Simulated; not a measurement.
Crystal: As.

```
As
1.0
     1.82500   -5.50000    0.00000
     1.82500    5.50000    0.00000
     0.00000    0.00000    4.47000
As
4
Direct
  0.39000 0.61000 0.56000
  0.89000 0.11000 0.94000
  0.61000 0.39000 0.44000
  0.11000 0.89000 0.06000
```

This isn't the form of As at room conditions, which is rhombohedral.

Base run:

- Program: an electronic-structure code
- Functional: r2SCAN
- Potentials or basis: all-electron LAPW, scalar-relativistic
- Cutoff: 275 eV (chosen from the basis error)
- Basis error allowed: 0.002 eV/atom
- k mesh: 8 × 8 × 6
- Occupations: fermi-dirac, width 0.05 eV
- Spin: no spin polarisation

Its results: pressure 1.4 GPa; largest force 0.379 eV/Å.

Problem. The run is repeated on the same cell with these changes: functional from r2SCAN to LDA. What comes out?

Solution. Pressure -1.9 GPa; largest force 0.192 eV/Å.

Wall time of the runs with 4 atoms in the input: r2SCAN band structure, 1.8 min; LDA band structure, 1.8 min. They ran on 2 threads of Arm Neoverse N1. Each time covers all that its run computed. The hosts were shared, and the program was a development build.
